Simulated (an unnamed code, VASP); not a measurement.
GaSb: VASP beside the unnamed code

```xyz
2
Lattice="0.0000 3.0523 3.0523 3.0523 0.0000 3.0523 3.0523 3.0523 0.0000" Properties=species:S:1:pos:R:3 pbc="T T T"
Ga    0.0000    0.0000    0.0000
Sb    1.5262    1.5262    1.5262
```

Alike in both runs: functional r2SCAN; dispersion D4; k mesh 6 × 6 × 6; no spin polarisation.

The unnamed code relaxed the structure, and its values are those at the end. VASP's run is a single point on that final structure, the one shown.

|  | VASP | unnamed code |
| --- | --- | --- |
| version | VASP 6.6.1 | unnamed code |
| potentials or method | VASP PAW PBE potentials, release 64 (Ga_d, Sb) | plane waves, PAW |
| plane-wave cutoff (eV) | 520 | 500 |
| occupations | gaussian, width 0.01 eV | fixed |
| valence electrons in the cell | 18 | 28 |

|  | VASP | unnamed code | unnamed code less VASP |
| --- | --- | --- | --- |
| pressure (GPa) | 0.1 | 0.0 | -0.10 |
| dispersion energy (meV/atom) | -142.8 | -143.0 | -0.20 |

The two sets of potentials don't hold the same shells in valence.

Caveats: the PAW data sets were made with another functional, which shifts forces and pressure a little (VASP); spin-orbit coupling is left out, which moves the levels of the heavy elements. A k mesh can miss the band edges. r2SCAN opens gaps a little over a GGA but as a rule still falls short of measured ones.
